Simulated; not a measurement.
The system is CuO.

```
CELL_PARAMETERS angstrom
0.00000 -2.11656 -2.11656
-2.11656 0.00000 -2.11656
2.11656 2.11656 -4.23312
ATOMIC_POSITIONS crystal
Cu 0.50389 0.47699 0.48801
Cu 0.00389 0.97699 0.98801
O 0.74611 0.77301 0.76199
O 0.24611 0.27301 0.26199
```

The cell comes from a database or a generator and needn't be the stable form of this composition.

```yaml
Program: an electronic-structure code
Task: relaxation of cell and atoms
Functional: BLYP
Potentials_or_basis: built-in PAW
Cutoff: "420 eV (not typed: the program's choice for these potentials)"
k_mesh: 10 × 10 × 6
Occupations: fermi-dirac, width 0.05 eV
Spin: no spin polarisation
```

At the start: volume 9.48 Å³/atom.

**Question.** How do energy, volume and symmetry change on relaxing?

**Answer.** It ends after 9 steps and the volume is 9.98 Å³/atom (+5.3 %); space group Fm-3m (No. 225, to 0.05 Å).

The path:
```csv
step,energy change (eV),largest force (eV/Å),volume (Å³)
1,0.0000,1.2429,37.93
2,-0.1189,0.9302,39.08
3,-0.2801,0.0314,39.65
4,-0.2804,0.0002,39.83
5,-0.2807,0.0002,39.82
6,-0.2807,0.0001,39.82
7,-0.2946,0.0001,39.82
8,-0.2941,0.0006,39.94
9,-0.2948,0.0006,39.94
```

Final structure:
```yaml
crystal:
  lattice:
    - [0.00016, -2.15518, -2.14827]
    - [-2.15528, 0.00027, -2.14838]
    - [2.15635, 2.15658, -4.29811]
  atoms:
    - { symbol: Cu, position: [0.49998, 0.50001, 0.50000] }
    - { symbol: Cu, position: [0.99998, 0.00001, 0.00000] }
    - { symbol: O, position: [0.75002, 0.74999, 0.75000] }
    - { symbol: O, position: [0.25002, 0.24999, 0.25000] }
```

Caveat: the plane-wave basis is chosen anew once the cell has moved, so the energies of steps on either side of that aren't comparable; the pressure holds a Pulay correction of +0.9 GPa for the finite cutoff; the run has no spin polarisation; the PAW data sets come from PBE, with cores solved anew for the run's functional, which leaves a small shift of forces and pressure.

Timing: the BLYP cell relaxation behind this (4 atoms in its input) took 2.4 min (wall time) on 2 threads of Arm Neoverse V2, with a peak memory of 0.55 GiB. Command: `dft run input.yaml --threads 2 --pin off --max-ram 5632MiB --backend cpu --events-out ev --progress --plain --runs-dir out`. The host was shared, so the time is rough. The program was a development build.
